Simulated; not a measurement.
AgF: experiment and calculation

**Measured values to compare with.**

“Crystal structure reinvestigation of silver(I) fluoride, AgF”, 2023, pmc:9912324 quotes, for a powder of AgF at 300 K: lattice constant a 4.936 ± 0.001 Å.

How close the calculation comes is told below.

Computed with DFT PBE+D3(BJ), scalar-relativistic, plane waves, PAW.

Cutoff 420 eV; k points 14×14×14 on the computed 2-atom cell (Γ-centred); Gaussian smearing, width 0.10 eV; no spin polarisation.

Relaxed structure, symmetry kept:

```
Ag F
1.0
     0.00000    2.47985    2.47985
     2.47985    0.00000    2.47985
     2.47985    2.47985    0.00000
Ag F
1 1
Direct
  0.00000 0.00000 0.00000
  0.50000 0.50000 0.50000
```

| Quantity | Value |
| --- | --- |
| Space group | Fm-3m (No. 225) |
| Volume per atom | 102.9 bohr³ |
| Kohn–Sham band gap | none (metal) |
| Density of states at the Fermi level | 0.04 states/eV per cell (so small that it hangs on the mesh: a semimetal, or crossings between mesh points) |
| Löwdin character within 0.5 eV of the Fermi level | Ag 4d 69 %, F 2p 27 % |
| Bulk modulus | 66 GPa |
| Its pressure derivative | 5.2 |
| Bader charges (e) | Ag (1 in the cell) 0.72, F (1 in the cell) -0.72 |

A measured lattice constant a of AgF is 4.936 Å (300 K; powder; quoted in the paper above); the calculated 4.960 Å misses it by +0.5 %. 2 values of this kind are on record (4.92171 to 4.936 Å); this one was drawn at random, those with a stated uncertainty first. The calculation is for 0 K without zero-point motion.

Cost: 9 runs of about 0.65 core-minutes in all, on Arm Neoverse V2 (shared hosts).